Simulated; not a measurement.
## ScAs (Fm-3m): electronic heat capacity and spin susceptibility from the density of states

Theory: DFT PBE, scalar-relativistic, plane waves, PAW.

Settings: cutoff 420 eV, Γ-centred mesh 14×14×14 on the computed 2-atom cell, Gaussian smearing of 0.10 eV; no spin polarisation.

Relaxed cell: Fm-3m, a = 5.484 Å, b = 5.484 Å, c = 5.484 Å, α = 90.00°, β = 90.00°, γ = 90.00°, 2 atoms in the primitive cell. Whether it is the stable form of this composition wasn't checked.

The density of states at the Fermi level is 0.258 states/eV in the cell of 2 atoms (1 formula unit; both spins, tetrahedra on a 21×21×21 mesh).

Problem. What Sommerfeld coefficient and Pauli susceptibility does this give?

Solution. Per formula unit N(E_F) = 0.258 states/eV. γ = (π²/3) k_B² N(E_F) N_A = 2.357 mJ/(mol K²) per state/eV, so γ = 0.6 mJ/(mol K²), a mole of formula units. χ_P = μ_B² N(E_F) N_A = 3.23×10⁻⁵ emu/mol per state/eV gives 0.8×10⁻⁵ emu/mol. This is the bare band result: a measured γ of the same phase is as a rule larger by a factor 1 + λ from phonons and spin fluctuations, the spin part of χ is larger by the Stoner factor, and a measured χ also holds orbital and core terms. N(E_F) at one energy is sensitive to the mesh where the density of states has sharp peaks.

Cost: 1 run of about 0.31 core-minutes, on AMD EPYC 7B13 (Zen 3) (shared hosts).